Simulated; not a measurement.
The elements of this relaxed crystal are hidden behind letters.

```
lattice vectors (Å)
   4.6096    0.0000    0.0000
  -2.3048    3.9920    0.0000
   0.0000    0.0000    7.4973
fractional positions
X 0.3333 0.6667 0.9967
X 0.6667 0.3333 0.4967
Z 0.3333 0.6667 0.3733
Z 0.6667 0.3333 0.8733
```

Method: DFT PBE, scalar-relativistic, plane waves, PAW. Cutoff 420 eV, Γ-centred 6×6×4 mesh (4-atom cell), Gaussian smearing of 0.02 eV, no spin polarisation.

| Item | Value |
| --- | --- |
| Space group | P6_3mc (No. 186) |
| Conventional cell | a = 4.610 Å, c = 7.497 Å |
| Volume per atom | 34.49 Å³ |
| Density | 3.66 g/cm³ |
| Formation energy | −0.883 eV/atom |
| Gap on the 6×6×4 mesh of the 4-atom cell | 2.37 eV |

Energies are uncorrected and count from the elements' standard states at the same level.

**Question.** X is an s-block element of period 3 and Z is a p-block element of period 5. Which elements are they?

**Answer.** X = Mg, Z = Te, so the formula is MgTe, here in the wurtzite type. Density times volume gives a mean mass of 3.66 × 34.49/1.6605 = 76.0 u per atom, and this set has 76.0 u. Among the elements that the hints allow, noble gases aside, only these give it. Mg has 4 Te at 2.82 Å; Te is surrounded by 4 Mg at 2.82 Å.

Spin–orbit coupling, which can matter for Te, is left out. Kohn–Sham gaps at this level usually fall short of measured ones. The missing spin–orbit coupling can work the other way here. A later test with randomly moved atoms came back to the same energy, though modes that don't fit the test's cell weren't probed.

Wall-clock times with 4 atoms in the input, where recorded: PBE single point, 3.5 s; PBE cell relaxation (2 runs), 8.5 to 22 s each. They ran on one thread of Intel Xeon 6975P-C (Granite Rapids). Launch command: `dft run input.yaml --threads 1 --pin off --max-ram 2560MiB --backend cpu --events-out ev --progress --plain --runs-dir out`. This isn't a like-for-like benchmark. The hosts were shared, so the times are rough. The program was a development build.
